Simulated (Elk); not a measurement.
Crystal: Bi2Te3 (Tellurobismuthite).

```
Bi Te
1.0
     2.19300    1.26613   10.16567
    -2.19300    1.26613   10.16567
     0.00000   -2.53226   10.16567
Bi Te
2 3
Direct
  0.60000 0.60000 0.60000
  0.40000 0.40000 0.40000
  0.79050 0.79050 0.79050
  0.20950 0.20950 0.20950
  0.00000 0.00000 0.00000
```

Base run:

| Item | Value |
| --- | --- |
| Program | Elk 11.2.3 (patched build) |
| Functional | TB-mBJ |
| Potentials or basis | APW+lo |
| rgkmax | 8 |
| k mesh | 7 × 7 × 7 |
| Occupations | fermi-dirac, width 0.05 eV |
| Spin | no spin polarisation |

Its results: band gap on the k mesh 0.56 eV, direct.

Problem. The run is repeated on the same cell with these changes: functional from TB-mBJ to LDA. What comes out?

Solution. Band gap on the k mesh 0.20 eV, direct.

Caveats: spin-orbit coupling is left out, which as a rule narrows the gap of such compounds by several tenths of an eV; this is a model potential without an energy functional, so only levels have meaning (some runs).

Not every run made on this cell is shown here.

Wall time of the runs with 5 atoms in the input: LDA band structure, 72 s on 8 threads of Intel Xeon 6975P-C (Granite Rapids); TB-mBJ band structure, 25 min on 8 threads of Intel Xeon Platinum 8488C (Sapphire Rapids). The times give a sense of scale, and aren't a controlled comparison. The hosts were shared with other jobs.
